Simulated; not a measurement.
# YIn₃: strain energy, fitted

YIn₃, Pm-3m, a = 4.614 Å. The structure is a COD entry; whether it is the stable form wasn't checked. The program: r2SCAN, PAW, 500 eV, Γ-centred 12×12×12 mesh on 4 atoms, Gaussian smearing 0.10 eV; no spin polarisation. Series: shear of c along a, cell held, atoms fixed by symmetry; x is the strain in per cent (engineering shear). y is the free energy over the unstrained cell, V0 = 24.556 Å³/atom. Symmetry makes y even in x.

```
x (%) y (meV/atom)
  0.0          0.00
  1.5          0.54
  3.0          2.14
  4.5          4.78
  6.0          8.38
  9.0             ?
```

Task: Fit y = c2 x² + c4 x⁴ to the other rows, turn c2 into a modulus, and predict the missing energy.

Result: Least squares on the rows shown. y = 0.23996 x² − 0.00019914 x⁴. In eV per unit strain² c2 is 2.400; this is the shear stiffness (E = ½ C V0 γ²): 2 × 2.400 × 160.2 / (24.556) = 31 GPa. At x = 9.0 the fit asked for gives 18.13 meV/atom. The run gave 18.34 meV/atom, so the fit is 0.21 meV/atom too low, 1.1 % of the span of the series, against an rms of 0.002 meV/atom on the fitted rows. The row lies outside the fitted range. With a term in x⁶ added, a fit to the same known rows predicts 17.78 meV/atom, further off still.

Cost: 6 runs of about 36 core-minutes in all, on Arm Neoverse N1 (shared hosts).